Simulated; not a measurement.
KF: strain and displacement

```xyz
2
Lattice="0.0000 2.6544 2.6544 2.6544 0.0000 2.6544 2.6544 2.6544 0.0000" Properties=species:S:1:pos:R:3 pbc="T T T"
K     0.0000    0.0000    0.0000
F     2.6544    2.6544    2.6544
```

Atoms are numbered in the order listed.

Structure from Materials Project entry mp-463 (possibly hypothetical), not relaxed further.

All numbers below come from an electronic-structure code, DFT, r2SCAN, all-electron LAPW, scalar-relativistic.

Sampling and basis: a Γ-centred 9×9×9 k mesh, Fermi–Dirac smearing of 0.02 eV, basis error target 0.25 meV/atom, no spin polarisation.

The unchanged cell is at 0.18 GPa.

Semilocal functionals give too small gaps.

x, y and z are the Cartesian axes of the cell as listed; fractional coordinates follow a strain, and an engineering shear is twice the off-diagonal strain component.

**Question.** One change gave: energy change +8 meV/atom; stress change (xx, yy, zz, yz, xz, xy) 1.48, 1.48, -1.98, 0.00, 0.00, 0.00 GPa, compression positive; gap on the k mesh 6.94 → 6.89 eV. Which change was it?
A. xy engineering shear strain of +3 %
B. z strained by +4 % at fixed volume
C. atom 2 (F) moved by (0.0354, 0.0354, 0.0000) Å

**Answer.** B. For xy engineering shear strain of +3 %: energy change under 1 meV/atom; stress change (xx, yy, zz, yz, xz, xy) 0.00, 0.00, -0.02, 0.00, 0.00, -0.37 GPa, compression positive; gap on the k mesh 6.94 → 6.92 eV. For atom 2 (F) moved by (0.0354, 0.0354, 0.0000) Å: energy change +1 meV/atom; stress change (xx, yy, zz, yz, xz, xy) 0.07, 0.07, -0.01, 0.00, 0.00, -0.02 GPa, compression positive; change of the force on F2 (-0.064, -0.064, 0.000) eV/Å; gap on the k mesh 6.94 → 6.94 eV.

**Question.** What force constant does this one finite step give for F2 along its displacement (all its periodic images move with it)?

**Answer.** k = −ΔF·u/|u|² = 1.81 eV/Å², so the force pulls the atom back.

Cost: 4 timed runs behind this (inputs of 2 atoms) took 12 to 32 s of wall time each, on one thread (processor not recorded). The program was a development build.
